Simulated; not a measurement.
CrSe2: frozen-core PAW against all-electron methods

```xyz
3
Lattice="3.0852 -1.8027 0.0000 3.0852 1.8027 0.0000 -1.0433 0.0000 11.4245" Properties=species:S:1:pos:R:3 pbc="T T T"
Cr    0.0000    0.0000    0.0000
Se    1.0248    0.0000   10.0078
Se    4.1024    0.0000    1.4166
```

Atom numbers follow the list: Cr1, Se2, Se3.

The cell is COD entry 4342498, as deposited and not checked against the literature; nothing was relaxed.

The magnetic state is the one reached from the start moments; no search over orders was made, so it needn't be the ground state.

All numbers are computed: DFT, PBE, PAW with the program's default frozen-core files, scalar-relativistic; DFT, PBE, all-electron LAPW, scalar-relativistic.

For PAW: a Γ-centred 12×12×4 k mesh, Fermi–Dirac smearing of 0.08 eV, cutoff 420 eV, spin-polarised from start moments Cr1 3 μB. LAPW targets a basis error of 1 meV/atom. The runs share mesh, smearing and spin set-up. Plane-wave (PAW) pressures include the program's estimate of the Pulay term.

Stress and pressure are positive in compression.

Levels count from the Fermi level.

```tsv
quantity	PAW	LAPW
pressure (GPa)	-1.03	-1.03
stress xx (GPa)	-1.64	-1.65
stress yy (GPa)	-1.88	-1.88
stress zz (GPa)	0.44	0.45
stress xz (GPa)	0.10	0.10
force on Se2, z (eV/Å)	-0.125	-0.125
moment of the cell (μB)	2.127	2.129
highest filled spin-up level at A (eV)	-0.438	-0.440
lowest empty spin-up level at A (eV)	0.689	0.691
highest filled spin-up level at Y2 (eV)	-0.380	-0.382
lowest empty spin-up level at Y2 (eV)	?	2.506
highest filled spin-up level at C (eV)	-0.180	-0.181
lowest empty spin-up level at C (eV)	?	?
```

(1) Give the missing entry: row "lowest empty spin-up level at Y2 (eV)", column "PAW".

(2) Fill in "PAW" for the row "lowest empty spin-up level at C (eV)".

(3) Fill in "LAPW" for the row "lowest empty spin-up level at C (eV)".

Answers

(1) 2.491.

(2) 1.943.

(3) 1.959.

Time and hardware: of two timed runs behind this (inputs of 3 atoms), the shorter needed 2.3 min of wall time and the longer 9.7 min, on one thread (processor not recorded). The program was a development build.
